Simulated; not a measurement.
Here is a calculation.

input.yaml

```yaml
crystal:
  lattice:
    - [2.91612407, 0.0, 0.0]
    - [0.0, 2.91612407, 0.0]
    - [0.0, 0.0, 2.91612407]
  atoms:
    - { symbol: Ru, position: [0.0, 0.0, 0.0] }
    - { symbol: Si, position: [0.5, 0.5, 0.5] }
kpoints:
  mp_grid: { grid: [9, 9, 9] }
scf:
  occupations: { method: fermi_dirac, width: 0.05 }
hamiltonian:
  xc: pbe
  pseudopotentials: { kind: all_electron, lapw: { basis_error: 0.001 } }
output:
  forces: true
  stress: true
  eigenvalues: true
  populations: true
```

Potentials or basis: all-electron LAPW, scalar-relativistic.

The run is started by

```bash
$ dft run input.yaml --threads 1 --pin off --max-ram 3072MiB --backend cpu --events-out ev --progress --plain --runs-dir out
```

(1) What does it give for the pressure?

(2) Predict the band gap on the k mesh.

## Answers

(1) 5.7 GPa.

(2) none (metal or under the smearing width).

The PBE single point behind this (2 atoms in its input) needed 6.7 s of wall time on one thread of Arm Neoverse V1, with a peak memory of 0.28 GiB. The host was shared with other jobs. The program was a development build.
